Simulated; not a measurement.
# HfS2: a listed cell, distorted in several ways

How do energy, forces, pressure and gap of HfS2 change under moves of single atoms, further strains and shifts, swapped elements, distortions that keep the symmetry? Each case is one self-consistent run.

Method: DFT PBE, scalar-relativistic, plane waves, PAW.

## Step 1: The system as given

It takes space group P-3m1 (No. 164, trigonal). Conventional cell: a = 3.640 Å, b = 3.640 Å, c = 6.056 Å, α = 90.00°, β = 90.00°, γ = 120.00°. Hf (site symmetry -3m) is surrounded by 6 S at 2.54 Å. Around S (site symmetry 3m) lie 3 Hf at 2.54 Å.

Coordinates:

```xyz
3
Lattice="3.6397 0.0000 0.0000 -1.8198 3.1520 0.0000 0.0000 0.0000 6.0556" Properties=species:S:1:pos:R:3 pbc="T T T"
Hf    0.0000    0.0000    0.0000
S     1.8198    1.0507    4.6262
S     0.0000    2.1014    1.4294
```

The structure comes from the Materials Project (structure only).

## Step 2: Substitution of an element, cell strained: Hf → Zr, first probe

What differs from the listed cell: Zr takes all sites of Hf, and lengths are scaled by 1.000 as a first guess of the size; strain xx, yy, zz, yz, xz, xy = +4.5, +4.5, +4.5, +0.0, +0.0, +0.0 %.

Input file input.yaml:

```yaml
crystal:
  lattice:
    - [3.8036674479, 0.0, 0.0]
    - [-1.901833724, 3.2940726375, 0.0]
    - [0.0, 0.0, 6.3284261149]
  atoms:
    - { symbol: Zr, position: [0.0, 0.0, 0.0] }
    - { symbol: S, position: [0.6666666667, 0.3333333333, 0.76395205] }
    - { symbol: S, position: [0.3333333333, 0.6666666667, 0.23604795] }
basis:
  ecutwfc: 420
kpoints:
  mp_grid: { grid: [6, 6, 4] }
hamiltonian:
  xc: pbe
scf:
  occupations: { method: gaussian, width: 0.1 }
output:
  forces: true
  stress: true
  eigenvalues: true
```

The program printed, shortened:

```text
Warning: RAYON_NUM_THREADS=1 ignored (pool sized by the plan → 1); use --threads N
[...]
Pseudopotentials: kind: paw
Pseudopotential: Zr, paw, valence charge 12, recommended cutoff 420 eV (normal), Zr.paw
Pseudopotential: S, paw, valence charge 6, recommended cutoff 420 eV (normal), S.paw
Functional definition: PBE
[...]
Crystal: 3 atoms, lattice volume = 79.292 Å³
Basis set: ecut = 420 eV, 1533 PW (Γ), exchange–correlation on 54×54×90 points (8 copies of the dense FFT grid, shifted against one another)
Bands: 16, of which v1, the nominal top of the filled ones, is band 12 counted from 1 (11 counted from 0)
Symmetry: 12 space group operations
Space group: P-3m1 (ITA 164), of the structure as read, at distance tolerance 4.3e-5 Å
k-points: 24 of 144
[...]
SCF iter   1: F=—  HF=-5992.479168 eV  |F-HF|=—  |Δ(HF+E_count)|=         —  Δρ=1.10e-3  dr2=4.15e-4  ethr=1.77e-3  ⟨swp⟩=5.0  Hψ=2095  notcnv=0
[...]
SCF iter   6: F=-5992.479090 eV  HF=-5992.479090 eV  |F-HF|=9.09e-9  |Δ(HF+E_count)|=   1.75e-7  Δρ=7.74e-6  dr2=6.94e-8  ethr=4.17e-10  ⟨swp⟩=4.5  Hψ=1350  notcnv=0
[...]
SCF converged after 6 iterations
Free energy (F): -5992.479090 eV
[...]
E sigma→0 (E₀):  -5992.479090 eV
Fermi energy:    5.682579 eV
[...]
--- Forces (eV/Å), atoms counted from 1 ---
  atom   1  Zr    -0.00000000    -0.00000000     0.00000000
  atom   2  S      0.00000000     0.00000000     0.97685200
  atom   3  S     -0.00000000    -0.00000000    -0.97685200
[...]
--- Stress (GPa, compression-positive) ---
       -7.140017       0.000000      -0.000000
        0.000000      -7.140017       0.000000
       -0.000000       0.000000      -5.528269
  P = ⅓ Tr σ = -6.6028 GPa (-66.028 kbar)
--- Band table (eV; the first three rows and the last of 24) ---
  k-point 0: bands = ["-44.1225", "-22.1068", "-21.9962", "-21.9962", "-6.9468", "-5.8541", "1.4560", "2.7582", "2.7582", "5.0970", "5.0970", "5.1145", "6.7412", "6.7412", "7.4334", "9.7664"]
[...]
```

It took 2 s on 1 thread of an Arm CPU, shared host; peak memory 0.33 GiB.

## Step 3: Substitution of an element, cell strained: Hf → Zr

input.yaml: that of step 2 with these lines changed.

```diff
@@ -12,3 +12,3 @@
 kpoints:
-  mp_grid: { grid: [6, 6, 4] }
+  mp_grid: { grid: [9, 9, 4] }
 hamiltonian:
@@ -16,3 +16,3 @@
 scf:
-  occupations: { method: gaussian, width: 0.1 }
+  occupations: { method: gaussian, width: 0.02 }
 output:
@@ -21 +21,2 @@
   eigenvalues: true
+  populations: true
```

The program printed, shortened:

```text
Warning: RAYON_NUM_THREADS=1 ignored (pool sized by the plan → 1); use --threads N
[...]
[... 4 set-up lines as earlier in the session ...]
[...]
Crystal: 3 atoms, lattice volume = 79.292 Å³
Basis set: ecut = 420 eV, 1533 PW (Γ), exchange–correlation on 54×54×90 points (8 copies of the dense FFT grid, shifted against one another)
Bands: 16, of which v1, the nominal top of the filled ones, is band 12 counted from 1 (11 counted from 0)
[... 2 set-up lines as earlier in the session ...]
k-points: 43 of 324
[...]
SCF iter   1: F=—  HF=-5992.485569 eV  |F-HF|=—  |Δ(HF+E_count)|=         —  Δρ=1.16e-3  dr2=4.13e-4  ethr=1.77e-3  ⟨swp⟩=6.1  Hψ=3843  notcnv=0
[...]
SCF converged after 6 iterations
Free energy (F): -5992.485526 eV
[...]
E sigma→0 (E₀):  -5992.485526 eV
Fermi energy:    5.710326 eV
[...]
--- Forces (eV/Å), atoms counted from 1 ---
  atom   1  Zr    -0.00000000     0.00000000     0.00000000
  atom   2  S      0.00000000     0.00000000     0.97077343
  atom   3  S     -0.00000000    -0.00000000    -0.97077343
[...]
--- Stress (GPa, compression-positive) ---
       -7.211153       0.000000      -0.000000
        0.000000      -7.211153       0.000000
       -0.000000       0.000000      -5.489406
  P = ⅓ Tr σ = -6.6372 GPa (-66.372 kbar)
--- Band table (eV; the first three rows and the last of 43) ---
  k-point 0: bands = ["-44.1163", "-22.0999", "-21.9911", "-21.9911", "-6.9498", "-5.8575", "1.4549", "2.7573", "2.7573", "5.0938", "5.0938", "5.1117", "6.7441", "6.7441", "7.4365", "9.7668"]
[...]
--- Löwdin populations: 3 sites ---
  site symbol       q [e]
     0     Zr     11.0788
     1      S      6.3929
     2      S      6.3929
  spilling = 0.005643 (of n_electrons = 24.000000)
```

Run time: 4.4 s. Hardware: 1 thread of an Arm CPU, shared host; peak memory 0.34 GiB.

By site:

```csv
atom,Löwdin electrons
Zr1,11.08
S2,6.39
S3,6.39
```

## Step 4: A change within the space group

What differs from the listed cell: strain xx, yy, zz, yz, xz, xy = -2.5, -2.5, +6.5, +0.0, +0.0, +0.0 %; atoms moved by 0.25 Å root mean square, at most 0.31 Å.

Input file input.yaml:

```yaml
crystal:
  lattice:
    - [3.5500556479, 0.0, 0.0]
    - [-1.7750278239, 3.0744383759, 0.0]
    - [0.0, 0.0, 6.4514751443]
  atoms:
    - { symbol: Hf, position: [0.0, 0.0, 0.0] }
    - { symbol: S, position: [0.6666666667, 0.3333333333, 0.8145148539] }
    - { symbol: S, position: [0.3333333333, 0.6666666667, 0.1854851461] }
basis:
  ecutwfc: 420
kpoints:
  mp_grid: { grid: [9, 9, 6] }
hamiltonian:
  xc: pbe
scf:
  occupations: { method: gaussian, width: 0.02 }
output:
  forces: true
  stress: true
  eigenvalues: true
  populations: true
```

The program printed, shortened:

```text
Warning: RAYON_NUM_THREADS=1 ignored (pool sized by the plan → 1); use --threads N
[...]
[... 1 set-up line as earlier in the session ...]
Pseudopotential: Hf, paw, valence charge 26, recommended cutoff 420 eV (normal), Hf.paw
[... 2 set-up lines as earlier in the session ...]
[...]
Crystal: 3 atoms, lattice volume = 70.414 Å³
Basis set: ecut = 420 eV, 1335 PW (Γ), exchange–correlation on 48×48×90 points (8 copies of the dense FFT grid, shifted against one another)
Bands: 23, of which v1, the nominal top of the filled ones, is band 19 counted from 1 (18 counted from 0)
[... 1 set-up line as earlier in the session ...]
Space group: P-3m1 (ITA 164), of the structure as read, at distance tolerance 4.1e-5 Å
k-points: 62 of 486
[...]
SCF iter   1: F=—  HF=-17528.946645 eV  |F-HF|=—  |Δ(HF+E_count)|=         —  Δρ=2.46e-3  dr2=5.25e-3  ethr=1.77e-3  ⟨swp⟩=6.3  Hψ=6668  notcnv=0
[...]
SCF iter   8: F=-17528.941640 eV  HF=-17528.941640 eV  |F-HF|=4.34e-9  |Δ(HF+E_count)|=   1.12e-7  Δρ=1.36e-6  dr2=1.53e-9  ethr=2.63e-10  ⟨swp⟩=6.4  Hψ=6433  notcnv=0
[...]
SCF converged after 8 iterations
Free energy (F): -17528.941640 eV
[...]
E sigma→0 (E₀):  -17528.941640 eV
Fermi energy:    8.945177 eV
[...]
--- Forces (eV/Å), atoms counted from 1 ---
  atom   1  Hf     0.00000000    -0.00000000     0.00000000
  atom   2  S     -0.00000000    -0.00000000    -4.26509213
  atom   3  S      0.00000000     0.00000000     4.26509213
[...]
--- Stress (GPa, compression-positive) ---
       24.652784       0.000000       0.000000
        0.000000      24.652784      -0.000000
        0.000000      -0.000000      23.241335
  P = ⅓ Tr σ = 24.1823 GPa (241.823 kbar)
--- Band table (eV; the first three rows and the last of 62) ---
[... band rows left out ...]
[...]
--- Löwdin populations: 3 sites ---
  site symbol       q [e]
     0     Hf     25.4467
     1      S      6.2062
     2      S      6.2062
  spilling = 0.003711 (of n_electrons = 38.000000)
```

Wall time 7.8 s (1 thread of an Arm CPU, shared host); peak memory 0.36 GiB.

By site:

```csv
atom,Löwdin electrons
Hf1,25.45
S2,6.21
S3,6.21
```

## Step 5: One atom moved

What differs from the listed cell: atom 2 (S) moved by 0.23 Å.

Input file input.yaml:

```yaml
crystal:
  lattice:
    - [3.63966418, 0.0, 0.0]
    - [-1.81983209, 3.1520416411, 0.0]
    - [0.0, 0.0, 6.05556247]
  atoms:
    - { symbol: Hf, position: [0.0, 0.0, 0.0] }
    - { symbol: S, position: [0.7023578195, 0.404715639, 0.76395205] }
    - { symbol: S, position: [0.3333333333, 0.6666666667, 0.23604795] }
basis:
  ecutwfc: 420
kpoints:
  mp_grid: { grid: [9, 9, 6] }
hamiltonian:
  xc: pbe
scf:
  occupations: { method: gaussian, width: 0.02 }
output:
  forces: true
  stress: true
  eigenvalues: true
  populations: true
```

The program printed, shortened:

```text
Warning: RAYON_NUM_THREADS=1 ignored (pool sized by the plan → 1); use --threads N
[...]
[... 4 set-up lines as earlier in the session ...]
[...]
Crystal: 3 atoms, lattice volume = 69.472 Å³
Basis set: ecut = 420 eV, 1317 PW (Γ), exchange–correlation on 50×50×90 points (8 copies of the dense FFT grid, shifted against one another)
Bands: 23, of which v1, the nominal top of the filled ones, is band 19 counted from 1 (18 counted from 0)
Symmetry: 2 space group operations
Space group: Cm (ITA 8), of the structure as read, at distance tolerance 4.1e-5 Å
k-points: 140 of 486 (time reversal used)
[...]
SCF iter   1: F=—  HF=-17530.036696 eV  |F-HF|=—  |Δ(HF+E_count)|=         —  Δρ=1.60e-3  dr2=1.03e-3  ethr=1.77e-3  ⟨swp⟩=6.0  Hψ=14029  notcnv=0
[...]
SCF iter   7: F=-17530.036151 eV  HF=-17530.036151 eV  |F-HF|=3.78e-8  |Δ(HF+E_count)|=   4.82e-7  Δρ=4.88e-6  dr2=2.36e-8  ethr=2.63e-10  ⟨swp⟩=6.0  Hψ=13883  notcnv=0
[...]
SCF converged after 7 iterations
Free energy (F): -17530.036151 eV
[...]
E sigma→0 (E₀):  -17530.036151 eV
Fermi energy:    8.982715 eV
[...]
--- Forces (eV/Å), atoms counted from 1 ---
  atom   1  Hf     0.00000000     0.81652723     0.52482641
  atom   2  S     -0.00000000    -1.47620701    -0.75387173
  atom   3  S      0.00000000     0.65969802     0.22904429
[...]
--- Stress (GPa, compression-positive) ---
        0.087948       0.000000       0.000000
        0.000000       4.820677       6.954194
        0.000000       6.954195       4.265981
  P = ⅓ Tr σ = 3.0582 GPa (30.582 kbar)
--- Band table (eV; the first three rows and the last of 140) ---
[... band rows left out ...]
[...]
--- Löwdin populations: 3 sites ---
  site symbol       q [e]
     0     Hf     25.2470
     1      S      6.2990
     2      S      6.3120
  spilling = 0.003738 (of n_electrons = 38.000000)
```

Wall time 32 s (1 thread of an Arm CPU, shared host); peak memory 0.47 GiB.

By site:

```csv
atom,Löwdin electrons
Hf1,25.25
S2,6.30
S3,6.31
```

Sizes of the forces (eV/Å): Hf1 0.97, S2 1.66, S3 0.70.

(Continued in part 2 of 2.)
